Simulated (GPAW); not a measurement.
# FeO (Wuestite) (Fm-3m) in GPAW: further runs, part 2 of 2

GPAW 26.7.0. The steps go on from the part before.

### 3 Relaxation of cell and atoms, LDA, collinear spin, ferromagnetic start

Contents of run.py:

```python
from ase import Atoms
from ase.filters import FrechetCellFilter
from ase.io import write
from ase.optimize import BFGS
from gpaw import GPAW, PW

atoms = Atoms(['Fe', 'O'],
              cell=[[0.0, 2.1554, 2.1554],
                    [2.1554, 0.0, 2.1554],
                    [2.1554, 2.1554, 0.0]],
              scaled_positions=[[0.0, 0.0, 0.0],
                                [0.5, 0.5, 0.5]],
              pbc=True)
atoms.set_initial_magnetic_moments([3.0, 0.0])

calc = GPAW(mode=PW(800),
            xc='LDA',
            kpts={'size': (8, 8, 8), 'gamma': True},
            occupations={'name': 'fermi-dirac', 'width': 0.05},
            nbands=17,
            convergence={'density': 1e-05, 'forces': 0.0001},
            maxiter=150,
            txt='gpaw.txt')
atoms.calc = calc
opt = BFGS(FrechetCellFilter(atoms), trajectory='relax.traj', logfile='-')
done = opt.run(fmax=0.02, steps=60)
calc.write('gs.gpw')
write('result.traj', atoms)
print('Converged:', done)
print('Cell:', atoms.cell.cellpar().round(4))
print('Volume:', round(atoms.get_volume(), 4))
print(atoms.get_scaled_positions().round(5))
```

Potentials or basis: the program's PAW data sets (release 1.2.1) made for this functional, pw.

On the command line:

```console
$ OMP_NUM_THREADS=1 python run.py
```

gpaw.txt:

```text
__  _  _
 | _ |_)|_||  |
 |__||  | ||/\| - 26.7.0

Input parameters:
  mode=PW(ecut=800.0),
  convergence={'density': 1e-05, 'forces': 0.0001},
  kpts=MonkhorstPack(size=(8, 8, 8), gamma=True),
  maxiter=150,
  nbands=17,
  occupations=Occupations(name='fermi-dirac', width=0.05),
  xc=XC(name='LDA')

Diagonalizing LCAO Hamiltonian
Converting LCAO to pw mode

              O

       Fe

Atoms  # Å, Bohr magnetons
|   | symbol |        x |        y |        z |    initial magnetic moments |
|---|--------|----------|----------|----------|-----------------------------|
| 0 |     Fe | 0.000000 | 0.000000 | 0.000000 | ( 0.0000,  0.0000,  3.0000) |
| 1 |      O | 2.155400 | 2.155400 | 2.155400 | ( 0.0000,  0.0000,  0.0000) |

Unit cell  # Å
| periodic |        x |        y |        z |  lengths |    angles |
|----------|----------|----------|----------|----------|-----------|
|      yes | 0.000000 | 2.155400 | 2.155400 | 3.048196 | 60.000000 |
|      yes | 2.155400 | 0.000000 | 2.155400 | 3.048196 | 60.000000 |
|      yes | 2.155400 | 2.155400 | 0.000000 | 3.048196 | 60.000000 |

Number of symmetries: 48
Symmetry operations  # r_c * U_cc + t_c -> r_c
|    | kind |            matrix            |
|----|------|------------------------------|
|  0 |  σ   |  1, 0, 0,  1, 0,-1,  1,-1, 0 |
|  1 |  C2  |  1, 0, 0,  1,-1, 0,  1, 0,-1 |
[... 570 lines left out ...]
|  5 |  S6  |  1, 0,-1,  1,-1, 0,  1, 0, 0 |
|  6 |  σ   |  1, 0,-1,  0, 1,-1,  0, 0,-1 |
|  7 |  C3  |  1, 0,-1,  0, 0,-1,  0, 1,-1 |
|  8 |  S6  |  1,-1, 0,  1, 0, 0,  1, 0,-1 |
[... 236 lines left out ...]
No gap
No difference between direct/indirect transitions

Stress tensor  # eV/Ang^3
|         x |         y |        z |
|-----------|-----------|----------|
|  0.003165 | -0.000000 | 0.000000 |
| -0.000000 |  0.003165 | 0.000000 |
|  0.000000 |  0.000000 | 0.003165 |

Forces  # eV/Ang
|        x |        y |        z |
|----------|----------|----------|
|  0.00000 | -0.00000 | -0.00000 |  # Fe   0
| -0.00000 |  0.00000 |  0.00000 |  # O    1
[... 5 lines left out ...]
       Fe

Atoms  # Å, Bohr magnetons
|   | symbol |        x |         y |        z |    initial magnetic moments |
|---|--------|----------|-----------|----------|-----------------------------|
| 0 |     Fe | 0.000000 | -0.000000 | 0.000000 | ( 0.0000,  0.0000,  3.3960) |
| 1 |      O | 2.092480 |  2.092480 | 2.092480 | ( 0.0000,  0.0000,  0.2348) |

Unit cell  # Å
| periodic |        x |        y |         z |  lengths |    angles |
|----------|----------|----------|-----------|----------|-----------|
|      yes | 0.000000 | 2.092480 |  2.092480 | 2.959214 | 60.000000 |
|      yes | 2.092480 | 0.000000 |  2.092480 | 2.959214 | 60.000000 |
|      yes | 2.092480 | 2.092480 | -0.000000 | 2.959214 | 60.000000 |

Number of symmetries: 48
Symmetry operations  # r_c * U_cc + t_c -> r_c
|    | kind |            matrix            |
|----|------|------------------------------|
|  0 |  σ   |  1, 0, 0,  1, 0,-1,  1,-1, 0 |
|  1 |  C2  |  1, 0, 0,  1,-1, 0,  1, 0,-1 |
|  2 |  E   |  1, 0, 0,  0, 1, 0,  0, 0, 1 |
|  3 |  σ   |  1, 0, 0,  0, 0, 1,  0, 1, 0 |
|  4 |  C4  |  1, 0,-1,  1, 0, 0,  1,-1, 0 |
|  5 |  S6  |  1, 0,-1,  1,-1, 0,  1, 0, 0 |
|  6 |  σ   |  1, 0,-1,  0, 1,-1,  0, 0,-1 |
|  7 |  C3  |  1, 0,-1,  0, 0,-1,  0, 1,-1 |
|  8 |  S6  |  1,-1, 0,  1, 0, 0,  1, 0,-1 |
[... 234 lines left out ...]
No gap
No difference between direct/indirect transitions

Stress tensor  # eV/Ang^3
|         x |         y |         z |
|-----------|-----------|-----------|
| -0.000397 | -0.000000 |  0.000000 |
| -0.000000 | -0.000397 |  0.000000 |
|  0.000000 |  0.000000 | -0.000397 |

Forces  # eV/Ang
|        x |        y |        z |
|----------|----------|----------|
|  0.00000 | -0.00000 | -0.00000 |  # Fe   0
| -0.00000 |  0.00000 |  0.00000 |  # O    1

# Writing to gs.gpw (mode='')
```

stdout:

```text
Step          Energy          fmax
BFGS:    0      -17.606415        0.956629
BFGS:    1      -17.639278        0.729005
BFGS:    2      -17.683488        0.029074
BFGS:    3      -17.683281        0.003641
Converged: True
Cell: [ 2.9592  2.9592  2.9592 60.     60.     60.    ]
Volume: 18.3237
[[0.  0.  0. ]
 [0.5 0.5 0.5]]
```

Wall time 66 s (1 thread of Arm Neoverse V1, shared host); peak memory 0.21 GiB.

Results:

| Quantity | Value |
| --- | --- |
| Free energy | -17.6833 eV |
| Relaxed volume | 9.16 Å³/atom |
| Relaxed cell | a = 2.959 Å, b = 2.959 Å, c = 2.959 Å, α = 60.00°, β = 60.00°, γ = 60.00° |
| Space group after relaxing (to 0.05 Å) | Fm-3m (No. 225) |
| Energy gained by relaxing | 38.2 meV/atom |
| Ionic steps | 4 |
| Pressure after relaxing | 0.1 GPa |
| Band gap on the k mesh | none (metal or under the smearing width) |
| Net moment | 3.84 μB per cell |
| Site moments | Fe +3.39; O +0.23 μB |

The path:
| step | energy change (eV) | largest force (eV/Å) | pressure (GPa) | volume (Å³) |
| --- | --- | --- | --- | --- |
| 1 | 0.0000 | 0.0000 | -15.31 | 20.03 |
| 2 | -0.0328 | 0.0000 | -11.91 | 19.62 |
| 3 | -0.0765 | 0.0000 | -0.51 | 18.37 |
| 4 | -0.0763 | 0.0000 | 0.06 | 18.32 |

Final structure:
```xyz
2
Lattice="0.0000 2.0925 2.0925 2.0925 0.0000 2.0925 2.0925 2.0925 0.0000" Properties=species:S:1:pos:R:3 pbc="T T T"
Fe    0.0000    0.0000    0.0000
O     2.0925    2.0925    2.0925
```

Caveat: each step starts from the last one's moments, so a moment once lost doesn't come back; the real-space grid changes only in steps as the cell moves; a cell with one magnetic atom can't hold antiferromagnetic order, which such compounds often take; semilocal functionals often make such compounds metallic where correlation or magnetic order opens a gap, which also shifts bond lengths.

### 4 Relaxation of cell and atoms, PBE, collinear spin, ferromagnetic start

run.py, as its differences from that of step 3:

```diff
@@ -16,3 +16,3 @@
 calc = GPAW(mode=PW(800),
-            xc='LDA',
+            xc='PBE',
             kpts={'size': (8, 8, 8), 'gamma': True},
```

Potentials or basis: GPAW PAW data sets (gpaw-data 1.2.1), pw.

On the command line:

```console
$ OMP_NUM_THREADS=1 python run.py
```

Run time: 47 s. Hardware: 1 thread of Arm Neoverse V1, shared host; peak memory 0.19 GiB.

Results (log left out):

```
Free energy                            : -15.9246 eV
Relaxed volume                         : 10.06 Å³/atom
Relaxed cell                           : a = 3.053 Å, b = 3.053 Å, c = 3.053 Å, α = 60.00°, β = 60.00°, γ = 60.00°
Space group after relaxing (to 0.05 Å) : Fm-3m (No. 225)
Energy gained by relaxing              : 0.3 meV/atom
Ionic steps                            : 3
Pressure after relaxing                : 0.0 GPa
Band gap on the k mesh                 : none (metal or under the smearing width)
Net moment                             : 4.00 μB per cell
Site moments                           : Fe +3.55; O +0.24 μB
```

Step by step:
| step | energy change (eV) | largest force (eV/Å) | pressure (GPa) | volume (Å³) |
| --- | --- | --- | --- | --- |
| 1 | 0.0000 | 0.0000 | 0.91 | 20.03 |
| 2 | -0.0001 | 0.0000 | 0.67 | 20.05 |
| 3 | -0.0005 | 0.0000 | 0.01 | 20.12 |

Final structure:
```cif
data_structure
_symmetry_space_group_name_H-M 'P 1'
_symmetry_Int_Tables_number 1
_cell_length_a 3.0529
_cell_length_b 3.0529
_cell_length_c 3.0529
_cell_angle_alpha 60.000
_cell_angle_beta 60.000
_cell_angle_gamma 60.000
_cell_volume 20.12
loop_
_atom_site_label
_atom_site_type_symbol
_atom_site_fract_x
_atom_site_fract_y
_atom_site_fract_z
_atom_site_occupancy
Fe1 Fe 0.00000 0.00000 0.00000 1
O1 O 0.50000 0.50000 0.50000 1
```

Levels at points of the mesh, in eV from the Fermi level:
Spin up:
| k point | band 6 | band 7 | band 8 | band 9 | band 10 | band 11 | band 12 | band 13 |
| --- | --- | --- | --- | --- | --- | --- | --- | --- |
| (0.00, 0.00, 0.00) | -3.89 | -3.89 | -3.69 | -3.69 | -0.10 | 15.25 | 16.85 | 16.85 |
| (0.50, 0.50, 0.00) | -3.30 | -2.81 | -2.79 | -2.79 | 5.08 | 8.55 | 10.66 | 14.46 |
| (0.50, 0.50, 0.50) | -3.07 | -2.51 | -0.38 | -0.38 | 3.90 | 8.28 | 12.33 | 12.33 |
Spin down:
| k point | band 2 | band 3 | band 4 | band 5 | band 6 | band 7 | band 8 | band 9 |
| --- | --- | --- | --- | --- | --- | --- | --- | --- |
| (0.00, 0.00, 0.00) | -3.39 | -3.39 | -3.39 | -0.74 | -0.74 | -0.74 | 0.20 | 0.20 |
| (0.50, 0.50, 0.00) | -7.04 | -4.56 | -4.56 | -2.14 | 0.75 | 0.76 | 0.76 | 1.15 |
| (0.50, 0.50, 0.50) | -8.11 | -5.24 | -5.24 | 0.40 | 0.40 | 0.59 | 2.79 | 2.79 |

Caveat: each step starts from the last one's moments, so a moment once lost doesn't come back; the real-space grid changes only in steps as the cell moves; a cell with one magnetic atom can't hold antiferromagnetic order, which such compounds often take; semilocal functionals often make such compounds metallic where correlation or magnetic order opens a gap, which also shifts bond lengths. With open d or f shells a metallic result of PBE can be an artefact of self-interaction; +U or a hybrid may open a gap.

### 5 Overview

| level | potentials or basis | gap on the mesh (eV) | pressure (GPa) | moment (μB) | relaxed volume (Å³/atom) |
| --- | --- | --- | --- | --- | --- |
| PBE+D4 | GPAW PAW data sets (gpaw-data 1.2.1), pw | none | 0.3 | 4.00 | 9.85 |
| LDA | the program's PAW data sets (release 1.2.1) made for this functional, pw | none | 0.1 | 3.84 | 9.16 |
| PBE | GPAW PAW data sets (gpaw-data 1.2.1), pw | none | 0.0 | 4.00 | 10.06 |

Alike in all rows: task relaxation of cell and atoms; spin collinear, ferromagnetic start; cell relaxed; k mesh 8 × 8 × 8; cutoff (eV) 800; smearing fermi-dirac 0.05 eV.

Caveats: each step starts from the last one's moments, so a moment once lost doesn't come back; the real-space grid changes only in steps as the cell moves; a cell with one magnetic atom can't hold antiferromagnetic order, which such compounds often take; semilocal functionals often make such compounds metallic where correlation or magnetic order opens a gap, which also shifts bond lengths; pairwise dispersion overbinds metals, which lowers pressure and volume (some runs).

Absolute energies hang on the potentials; compare differences alone.
